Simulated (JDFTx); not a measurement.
# GaP (P6_3mc) in JDFTx: a series of runs, part 2 of 2

JDFTx 1.7.0 (patched build).

**3. Single point, BLYP**

File GaP.in:

```
lattice Hexagonal 7.2597965397 11.9675084254
coords-type Lattice
ion Ga     0.3333333333     0.6666666667     0.0000544900 1
ion Ga     0.6666666667     0.3333333333     0.5000544900 1
ion P      0.3333333333     0.6666666667     0.3739455100 1
ion P      0.6666666667     0.3333333333     0.8739455100 1

ion-species pseudo/Ga.upf
ion-species pseudo/P.upf
elec-cutoff 40 320
elec-ex-corr gga-x-b88 gga-c-lyp
kpoint-folding 8 8 4
elec-smearing Fermi 0.0018374661
elec-n-bands 25
electronic-SCF nIterations 100 energyDiffThreshold 1e-09
electronic-minimize nIterations 30 energyDiffThreshold 1e-7
converge-empty-states yes
forces-output-coords Cartesian

dump-name run.$VAR
dump End Ecomponents EigStats BandEigs Kpoints Forces Stress ElecDensity Dtot KEdensity
```

Potentials or basis: PseudoDojo-SR-PBE-0.5-standard.

Started as:

```
jdftx -c 1 -i GaP.in -o GaP.out
```

The run converged. Its results:

| Item | Value |
| --- | --- |
| Free energy | -4006.3188 eV |
| Pressure | 6.1 GPa |
| Largest force | 0.009 eV/Å |
| Band gap on the k mesh | 1.37 eV, direct |
| Loewdin charges | Ga +0.12; P -0.07 e |

Forces in eV/Å, atoms in the order of the input:
```
Ga   0.000  0.000  0.009
Ga   0.000  0.000  0.009
P    0.000  0.000 -0.009
P    0.000  0.000 -0.009
```

Stress tensor (GPa, compression positive):
```
6.03 0.00 0.00
0.00 6.03 0.00
0.00 0.00 6.33
```

Levels at points of the mesh, in eV from the valence-band top:
```csv
k point,band 16,band 17,band 18,band 19,band 20,band 21
"(0.00, 0.00, 0.00)",-0.18,0.00,0.00,1.37,1.72,3.68
"(0.00, 0.00, 0.50)",-0.70,-0.70,-0.70,2.13,2.13,4.47
"(0.00, 0.50, 0.00)",-2.72,-2.41,-1.20,1.63,2.88,3.93
"(0.00, 0.50, 0.50)",-2.16,-2.08,-2.08,1.74,1.74,3.18
```

Caveat: the potentials were made for another functional, which shifts forces and pressure.

**4. Relaxation of cell and atoms, LDA**

File GaP.in:

```
lattice \
    7.2597965397    -3.6298982698     0.0000000000 \
    0.0000000000     6.2871682298     0.0000000000 \
    0.0000000000     0.0000000000    11.9675084254
coords-type Cartesian
ion Ga    -0.0000000004     4.1914454867     0.0006521095 1
ion Ga     3.6298982702     2.0957227430     5.9844063222 1
ion P     -0.0000000004     4.1914454867     4.4751960416 1
ion P      3.6298982702     2.0957227430    10.4589502542 1

ion-species pseudo/Ga.upf
ion-species pseudo/P.upf
elec-cutoff 40 320
elec-ex-corr lda-PW
kpoint-folding 6 6 3
elec-smearing Fermi 0.0018374661
elec-n-bands 25
electronic-SCF nIterations 100 energyDiffThreshold 1e-09
electronic-minimize nIterations 30 energyDiffThreshold 1e-7
forces-output-coords Cartesian
lattice-minimize nIterations 40 energyDiffThreshold 1e-6

dump-name run.$VAR
dump End Ecomponents EigStats BandEigs Kpoints Forces Stress
```

Potentials or basis: PseudoDojo-SR-LDA-0.4.1-standard.

Started as:

```
jdftx -c 1 -i GaP.in -o GaP.out
```

The program printed:

```text
*************** JDFTx 1.7.0 (patched build) ***************

Input parsed successfully to the following command list (including defaults):
[... the input with its defaults ...]

---------- Setting up symmetries ----------

Found 24 point-group symmetries of the bravais lattice
Found 12 space-group symmetries with basis
Applied RMS atom displacement 4.41745e-10 bohrs to make symmetries exact.

---------- Initializing the Grid ----------
R =
[       7.2598      -3.6299            0  ]
[            0      6.28717            0  ]
[            0            0      11.9675  ]
unit cell volume = 546.24
G =
[   0.865477   0.499683         -0  ]
[          0   0.999366          0  ]
[          0         -0    0.52502  ]
Minimum fftbox size, Smin = [  60  60  100  ]
Chosen fftbox size, S = [  60  60  100  ]

---------- Initializing tighter grid for wavefunction operations ----------
R =
[... 189 lines left out ...]
	FillingsUpdate:  mu: +0.300576085  nElectrons: 36.000000
SCF: Cycle:  2   F: -148.020768806822389   dF: -1.813e-07   |Residual|: 1.812e-04   |deigs|: 1.421e-04
	FillingsUpdate:  mu: +0.300576721  nElectrons: 36.000000
SCF: Cycle:  3   F: -148.020768827642087   dF: -2.082e-08   |Residual|: 1.525e-04   |deigs|: 1.878e-05
	FillingsUpdate:  mu: +0.300575272  nElectrons: 36.000000
SCF: Cycle:  4   F: -148.020768832736167   dF: -5.094e-09   |Residual|: 4.404e-05   |deigs|: 2.191e-05
	FillingsUpdate:  mu: +0.300570754  nElectrons: 36.000000
SCF: Cycle:  5   F: -148.020768834181467   dF: -1.445e-09   |Residual|: 5.202e-05   |deigs|: 1.337e-05
	FillingsUpdate:  mu: +0.300569935  nElectrons: 36.000000
[... 244 lines left out ...]
# Energy components:
   Eewald =      -97.5211064223106945
       EH =       51.6949632070295237
     Eloc =     -131.8570002549692788
      Enl =      -73.8851225075666633
      Exc =      -45.3069818086579730
 Exc_core =       18.6752051041266967
       KE =      130.1786682171387213
-------------------------------------
     Etot =     -148.0213744652096750
       TS =        0.0000000068834957
-------------------------------------
        F =     -148.0213744720931572

LatticeMinimize: Iter:   4  F: -148.021374472093157  |grad|_K:  1.345e-04  alpha:  1.000e+00  linmin:  8.076e-01
LatticeMinimize: Converged (|Delta F|<1.000000e-06 for 2 iters).

#--- Lowdin population analysis ---
# oxidation-state Ga +0.079 +0.079
# oxidation-state P -0.033 -0.033

Dumping 'run.eigStats' ...
	eMin: -0.259178 at state 6 ( [ +0.000000 +0.500000 +0.000000 ] spin 0 )
	HOMO: +0.291810 at state 0 ( [ +0.000000 +0.000000 +0.000000 ] spin 0 )
	mu  : +0.314922
	LUMO: +0.339123 at state 0 ( [ +0.000000 +0.000000 +0.000000 ] spin 0 )
	eMax: +0.597759 at state 7 ( [ +0.000000 +0.500000 +0.333333 ] spin 0 )
	HOMO-LUMO gap: +0.047314
	Optical gap  : +0.047314 at state 0 ( [ +0.000000 +0.000000 +0.000000 ] spin 0 )
Done!
[note: mu as printed may lie anywhere between the filled and the empty levels]
```

What came out:

```yaml
Free_energy: -4027.8668 eV
Relaxed_volume: 19.54 Å³/atom
Relaxed_cell: a = 3.797 Å, b = 3.797 Å, c = 6.261 Å, α = 90.00°, β = 90.00°, γ = 120.00°
Space_group_after_relaxing_to_0.05_Å: P6_3mc (No. 186)
Energy_gained_by_relaxing: 6.6 meV/atom
Ionic_steps: 5
Pressure_after_relaxing: 0.0 GPa
Largest_force_after_relaxing: 0.004 eV/Å
Band_gap_on_the_k_mesh: 1.29 eV, direct
```

Forces on the atoms (eV/Å):
```
Ga   0.000  0.000  0.004
Ga   0.000  0.000  0.004
P    0.000  0.000 -0.003
P    0.000  0.000 -0.003
```

Step by step:
```csv
step,energy change (eV),largest force (eV/Å),pressure (GPa),volume (Å³)
1,0.0000,0.0063,-2.93,80.94
2,-0.0098,0.0037,-2.36,80.35
3,-0.0262,0.0016,0.07,78.10
4,-0.0262,0.0012,0.00,78.16
5,-0.0262,0.0038,0.00,78.16
```

Final structure:
```yaml
crystal:
  lattice:
    - [3.79692, 0.00000, 0.00000]
    - [-1.89846, 3.28823, 0.00000]
    - [0.00000, 0.00000, 6.26054]
  atoms:
    - { symbol: Ga, position: [0.33333, 0.66667, 0.00009] }
    - { symbol: Ga, position: [0.66667, 0.33333, 0.50009] }
    - { symbol: P, position: [0.33333, 0.66667, 0.37391] }
    - { symbol: P, position: [0.66667, 0.33333, 0.87391] }
```

Caveat: an odd mesh through Γ misses points on the zone boundary, where band edges often lie.

**5. Overview**

```tsv
task	level	potentials or basis	cell	k mesh	local potential set to -Z/r beyond	further solve for the empty bands	gap on the mesh (eV)	pressure (GPa)	relaxed volume (Å³/atom)
relaxation of cell and atoms	RPBE	PseudoDojo-SR-PBE-0.5-standard with smoothed tails	relaxed	6 × 6 × 3	6 bohr	no	1.33	0.0	21.43
single point	BLYP	PseudoDojo-SR-PBE-0.5-standard	as given	8 × 8 × 4	-	yes	1.37	6.1	-
relaxation of cell and atoms	LDA	PseudoDojo-SR-LDA-0.4.1-standard	relaxed	6 × 6 × 3	-	no	1.29	0.0	19.54
```

Alike in all rows: no spin polarisation; cutoff (eV) 1088; smearing fermi-dirac 0.05 eV.

Caveats: the potentials were made for another functional, which shifts forces and pressure (some runs); an odd mesh through Γ misses points on the zone boundary, where band edges often lie (some runs).

Total energies depend on the potentials used, so only differences within one code and one set of settings carry meaning.
